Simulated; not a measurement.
Density of states of NaTiO₂ (R-3m, a = 2.992 Å, b = 2.992 Å, c = 16.623 Å, α = 90.00°, β = 90.00°, γ = 120.00°), in states per eV and primitive cell, averaged over bins of 0.4 eV. All numbers below come from DFT PBE, scalar-relativistic, plane waves, PAW.

Plane waves to 420 eV, a k mesh through Γ of 18×18×18 on the computed 4-atom cell and Gaussian smearing (0.10 eV); no spin polarisation.

The cell is relaxed at this level. The states (both spins) are summed by tetrahedra on a 27×27×27 mesh at the self-consistent density. Energies are bin centres; the table starts no lower than −8 eV and ends at 6 eV, or lower where the solved bands end.

It is a metal at this level.

| E − E_F (eV) | total | Ti 3d | O 2p | Na 3s | O 2s |
| --- | --- | --- | --- | --- | --- |
| -7.45 | 0.93 | 0.18 | 0.64 | 0.02 | 0.01 |
| -7.05 | 2.36 | 0.43 | 1.66 | 0.08 | 0.02 |
| -6.65 | 3.38 | 0.53 | 2.55 | 0.10 | 0.03 |
| -6.25 | 3.37 | 0.42 | 2.69 | 0.05 | 0.04 |
| -5.85 | 3.14 | 0.52 | 2.47 | 0.03 | 0.02 |
| -5.45 | 6.57 | 1.20 | 5.19 | 0.01 | 0.05 |
| -5.05 | 2.02 | 0.16 | 1.76 | 0.01 | 0.02 |
| -4.65 | 3.95 | 0.16 | 3.65 | 0.02 | 0.02 |
| -4.25 | 3.46 | 0.12 | 3.25 | 0.02 | 0.01 |
| -3.85 | 0.83 | 0.02 | 0.79 | 0.00 | 0.00 |
| -3.45 | 0.00 | 0.00 | 0.00 | 0.00 | 0.00 |
| -3.05 | 0.00 | 0.00 | 0.00 | 0.00 | 0.00 |
| -2.65 | 0.00 | 0.00 | 0.00 | 0.00 | 0.00 |
| -2.25 | 0.00 | 0.00 | 0.00 | 0.00 | 0.00 |
| -1.85 | 0.00 | 0.00 | 0.00 | 0.00 | 0.00 |
| -1.45 | 0.00 | 0.00 | 0.00 | 0.00 | 0.00 |
| -1.05 | 0.00 | 0.00 | 0.00 | 0.00 | 0.00 |
| -0.65 | 0.59 | 0.49 | 0.08 | 0.01 | 0.00 |
| -0.25 | 1.59 | 1.32 | 0.23 | 0.02 | 0.00 |
| 0.15 | 2.47 | 2.13 | 0.29 | 0.02 | 0.00 |
| 0.55 | 2.23 | 1.95 | 0.25 | 0.02 | 0.00 |
| 0.95 | 2.79 | 2.36 | 0.36 | 0.03 | 0.01 |
| 1.35 | 3.76 | 3.42 | 0.30 | 0.02 | 0.01 |
| 1.75 | 1.56 | 1.43 | 0.12 | 0.00 | 0.00 |
| 2.15 | 0.81 | 0.46 | 0.07 | 0.14 | 0.11 |
| 2.55 | 1.46 | 0.91 | 0.18 | 0.16 | 0.15 |
| 2.95 | 5.11 | 3.65 | 1.00 | 0.11 | 0.21 |
| 3.35 | 2.96 | 2.06 | 0.58 | 0.05 | 0.17 |
| 3.75 | 0.23 | 0.04 | 0.05 | 0.08 | 0.03 |
| 4.15 | 0.30 | 0.04 | 0.06 | 0.12 | 0.03 |
| 4.55 | 0.39 | 0.04 | 0.08 | 0.17 | 0.04 |
| 4.95 | 0.54 | 0.05 | 0.09 | 0.25 | 0.04 |
| 5.35 | 0.79 | 0.05 | 0.11 | 0.36 | 0.04 |
| 5.75 | 0.93 | 0.04 | 0.10 | 0.39 | 0.03 |

The columns after the total are the main Löwdin projections on the occupied valence shells of the potentials; 3 others are left out. The rest of the total lies in those, in shells that are empty in the free atom, which aren't projected, and between the atoms.

Spin polarisation was left out, and a magnetic state may lie lower.

A ferromagnetic start lost its moments in a first run, so spin was left out; other magnetic orders weren't tried.

Whether NaTiO2 exists in this form wasn't checked.

Cost: 1 run of about 1.6 core-minutes, on Arm Neoverse V2 (shared hosts).